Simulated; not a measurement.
Ta2O5:

```
CELL_PARAMETERS angstrom
3.40078 0.00000 0.00000
-0.00806 3.86025 0.00000
-0.69986 -0.10829 8.18171
ATOMIC_POSITIONS crystal
Ta 0.51129 0.99623 0.53826
Ta 0.90726 0.00856 0.98015
O 0.58029 0.00034 0.77399
O 0.98289 0.98619 0.43012
O 0.47247 0.00858 0.10143
O 0.49368 0.49348 0.54791
O 0.99212 0.50661 0.95813
```

The cell comes from a database or a generator and needn't be the stable form of this composition.

Base run:

| Quantity | Value |
| --- | --- |
| Program | unnamed code |
| Functional | BLYP |
| Potentials or basis | built-in PAW |
| Cutoff | 420 eV |
| Density cutoff | 1680 eV |
| k mesh | 8 × 7 × 4 |
| Occupations | fermi-dirac, width 0.05 eV |
| Spin | no spin polarisation |

Its results: band gap on the k mesh 2.66 eV, indirect (least direct gap 2.96 eV); pressure 3.1 GPa; largest force 0.206 eV/Å.

Q: The run is repeated on the same cell with these changes: functional from BLYP to PBEsol. What comes out?

A: Band gap on the k mesh 2.56 eV, indirect (least direct gap 2.89 eV); pressure -5.3 GPa; largest force 0.431 eV/Å.

PBEsol binds more tightly than BLYP, so the same cell stands under less pressure.

Caveats: spin-orbit coupling is left out, which moves the levels of the heavy elements; the PAW data sets come from PBE, with cores solved anew for the run's functional, which leaves a small shift of forces and pressure; the potentials were made for another functional, which shifts forces and pressure (some runs).

Not every run made on this cell is shown here.

Wall time of the runs with 7 atoms in the input: BLYP band structure, 20 s on 4 threads of Arm Neoverse V2; PBEsol band structure, 21 s on 4 threads of Arm Neoverse V1. Launch command: `dft run input.yaml --threads 4 --pin off --max-ram 11264MiB --backend cpu --events-out ev --progress --plain --runs-dir out`. The times give a sense of scale, and aren't a controlled comparison. The hosts were shared, and the program was a development build.
